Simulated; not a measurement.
## Calculated with an electronic-structure code: CsFeS2, single run

Input:

```yaml
crystal:
  lattice:
    - [0.0, 0.0, 5.438425]
    - [7.154238, 0.0, 0.0]
    - [3.577119, 5.980261, -2.719212]
  atoms:
    - { symbol: S, position: [0.0, 0.244, 0.0] }
    - { symbol: S, position: [0.0, 0.756, 0.0] }
    - { symbol: Cs, position: [0.329, 0.671, 0.658] }
    - { symbol: Cs, position: [0.671, 0.329, 0.342] }
    - { symbol: Fe, position: [0.242, 0.0, 0.0] }
    - { symbol: Fe, position: [0.758, 0.0, 0.0] }
    - { symbol: S, position: [0.651, 0.849, 0.302] }
    - { symbol: S, position: [0.349, 0.151, 0.698] }
  symmetry: { tolerance: 0.0003 }
kpoints:
  mp_grid: { grid: [4, 4, 4], shift: [0, 0, 0] }
magnetization:
  spin_polarized: false
scf:
  occupations: { method: fermi_dirac }
  n_extra_bands: 8
hamiltonian:
  pseudopotentials: { kind: paw }
  xc: rpbe
basis:
  ecutwfc: 420
output:
  forces: true
  stress: true
  eigenvalues: true
  write_density: true
  write_potential: true
  elf: true
  volumetric_format: npy
```

Run with:

```bash
dft run input.yaml --threads 1 --pin off --max-ram 2560MiB --backend cpu --events-out ev --progress --plain --runs-dir out
```

Origin of the cell: a database entry, scaled a little.

The smearing width isn't typed, so it takes its default of 0.1 eV.

Output (shortened):

```
scf.n_extra_bands = 8 over 37 filled bands (N_el = 74.0): the run solves 45 bands
Pseudopotentials: kind: paw
Pseudopotential: S, paw, valence charge 6, recommended cutoff 420 eV (normal), S.paw
Pseudopotential: Cs, paw, valence charge 9, recommended cutoff 420 eV (normal), Cs.paw
Pseudopotential: Fe, paw, valence charge 16, recommended cutoff 420 eV (normal), Fe.paw
Functional definition: RPBE
  exchange = rpbe_x(kappa = kappa, mu = beta*pi^2/3)
  correlation = pbe_c(beta = beta)
Crystal: 8 atoms, lattice volume = 232.679 Å³
Basis set: ecut = 420 eV, 4525 PW (Γ), exchange–correlation on 80×96×100 points (8 copies of the dense FFT grid, shifted against one another)
Bands: 45, of which v1, the nominal top of the filled ones, is band 37 counted from 1 (36 counted from 0)
Symmetry: 8 space group operations
[… 11 lines left out …]
Initial density: superposition of atomic densities (neutral atoms: chi_scale 0, normalization atom), corrected by the library's trained network
Functional: x = rpbe, c = pbe(β = 0.066725)
SCF iter   1: F=—  HF=-23959.256701 eV  Δρ=3.29e-3  dr2=1.77e-2
SCF iter   2: F=—  HF=-23959.259333 eV  Δρ=2.20e-3  dr2=6.17e-3
SCF iter   3: F=—  HF=-23959.257968 eV  Δρ=1.15e-3  dr2=2.35e-3
SCF iter   4: F=—  HF=-23959.257802 eV  Δρ=3.58e-4  dr2=2.59e-4
SCF iter   5: F=—  HF=-23959.257803 eV  Δρ=1.44e-4  dr2=2.86e-5
SCF iter   6: F=—  HF=-23959.257690 eV  Δρ=2.59e-5  dr2=1.59e-6
SCF iter   7: F=—  HF=-23959.257691 eV  Δρ=1.20e-5  dr2=4.04e-7
SCF iter   8: F=—  HF=-23959.257691 eV  Δρ=8.56e-6  dr2=1.87e-7
SCF iter   9: F=-23959.257691 eV  HF=-23959.257691 eV  Δρ=4.44e-6  dr2=5.18e-8
SCF 1 converged in 9 iterations: F = -23959.257691 eV  dr2 = 5.18e-8
SCF converged after 9 iterations
Free energy (F): -23959.257691 eV
Harris-Foulkes:  -23959.257691 eV  (|F-HF|=4.40e-8)
Internal energy: -23958.968725 eV  (E = F + TS)
E sigma→0 (E₀):  -23959.113208 eV
Entropy (-TS):   -0.288966 eV (-36.121 meV/atom)
Fermi energy:    5.886344 eV
--- Per-component energies (eV) ---
  E_band       = -930.967293
  E_kinetic    = 1409.346967
  E_local      = -10266.542529  (includes V_loc(G=0)·N_el)
  E_nonlocal   = 604.457683
  E_hartree    = 4438.247705
  E_xc         = -973.131524
  E_vxc        = -902.894475  (∫ρ·V_xc dr)
  E_paw        = -15304.744147  (= ΣΔE_a)
  E_vpaw       = -651.808514  (= ΣTr[D̂ρ^β])
  E_aug_tail   = 0.001735  (compensation charges beyond the density's cutoff)
  E_ewald      = -3866.256706
  E_core_change = -0.347908  (= ΣΔE_core)
  E_smearing   = -0.288966  (= −TS)
  Σ components = -23959.257691   (vs F -23959.257691, Δ=0.00e0)
--- Forces (eV/Å), atoms counted from 1 ---
  atom   1  S     -1.037146    -0.000000     0.000000
  atom   2  S      1.037146     0.000000    -0.000000
  atom   3  Cs    -0.000000    -0.013053    -0.000000
  atom   4  Cs     0.000000     0.013053     0.000000
  atom   5  Fe    -0.000000    -0.000000     0.758423
  atom   6  Fe     0.000000     0.000000    -0.758423
  atom   7  S      0.000000    -1.673844    -0.000000
  atom   8  S     -0.000000     1.673844     0.000000
  max |Σ_I F_I| component: 1.11e-16 eV/Å
--- Stress (GPa, compression-positive) ---
       -1.019282       0.000000      -0.000000
        0.000000      -2.077780       0.000000
       -0.000000       0.000000      -3.603867
  P = ⅓ Tr σ = -2.2336 GPa (-22.336 kbar)
```

Caveats: forces of this functional can be a tenth off on datasets made under PBE; no spin polarisation, so a magnetic state may lie lower; the k mesh is coarse if the cell is a metal.

Time: 10 s on 1 thread of Intel(R) Xeon(R) Platinum 8488C (Sapphire Rapids), with other jobs on the host, peak memory 0.59 GiB, from the program's own first density.
